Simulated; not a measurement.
CuO (Tenorite):

```
Cu O
1.0
     2.34185   -1.71130    0.00000
     2.34185    1.71130    0.00000
    -0.85003    0.00000    5.05787
Cu O
2 2
Cartesian
  0.7459 -0.8557 2.5289
  1.1709 0.8557 0.0000
  1.7043 0.2793 3.7934
  2.1293 -0.2793 1.2645
```

* Program: an electronic-structure code
* Task: relaxation of cell and atoms
* Functional: revPBE
* Dispersion: D3(BJ)
* Potentials or basis: built-in PAW
* Cutoff: 420 eV (not typed: the program's choice for these potentials)
* k mesh: 10 × 10 × 5
* Occupations: fermi-dirac, width 0.05 eV
* Spin: no spin polarisation

At the start: volume 10.13 Å³/atom.

Q: Where does the relaxation end?

A: It ends after 25 steps and the volume is 10.87 Å³/atom (+7.2 %); space group P4_2/mmc (No. 131, to 0.05 Å).

Step by step:
```
step  energy change (eV)  largest force (eV/Å)  volume (Å³)
   1              0.0000                0.2142        40.54
   2             -0.0083                0.1898        40.92
   3             -0.0239                0.0894        41.61
   4             -0.0263                0.0162        42.10
   5             -0.0297                0.0012        42.10
   6             -0.0295                0.0005        42.20
   7             -0.0295                0.0002        42.21
   8             -0.0476                0.0014        42.21
   9             -0.0540                0.0035        42.72
  10             -0.0546                0.0202        43.19
  11             -0.0556                0.0018        43.04
  12             -0.0555                0.0002        43.07
  13             -0.0651                0.0007        43.07
  14             -0.0679                0.0034        43.28
  15             -0.0681                0.0010        43.36
  16             -0.0681                0.0002        43.37
  17             -0.0713                0.0009        43.37
  18             -0.0722                0.0044        43.45
  19             -0.0721                0.0030        43.46
  20             -0.0730                0.0034        43.46
  21             -0.0733                0.0018        43.46
  22             -0.0732                0.0015        43.47
  23             -0.0733                0.0014        43.47
  24             -0.0734                0.0003        43.48
  25             -0.0735                0.0002        43.48
```

Final structure:
```xyz
4
Lattice="2.0522 -2.0436 0.1582 2.0522 2.0436 0.1582 -0.4031 0.0000 5.1524" Properties=species:S:1:pos:R:3 pbc="T T T"
Cu    0.8245   -1.0218    2.6553
Cu    1.0261    1.0218    0.0791
O     1.7499    0.0014    4.0226
O     1.9514   -0.0014    1.4463
```

Caveat: the plane-wave basis is chosen anew once the cell has moved, so the energies of steps on either side of that aren't comparable; the pressure holds a Pulay correction of +0.6 GPa for the finite cutoff; the run has no spin polarisation; pairwise dispersion overbinds metals, which lowers pressure and volume; the PAW data sets come from PBE, with cores solved anew for the run's functional, which leaves a small shift of forces and pressure.

A run of the revPBE+D3(BJ) cell relaxation behind this (4 atoms in its input) took 2.1 min of wall time on 2 threads of Intel Xeon Platinum 8259CL (Skylake/Cascade Lake), with a peak memory of 0.52 GiB. Command: `dft run input.yaml --threads 2 --pin off --max-ram 5120MiB --backend cpu --events-out ev --progress --plain --runs-dir out`. The host was shared, so the time is rough. The program was a development build.
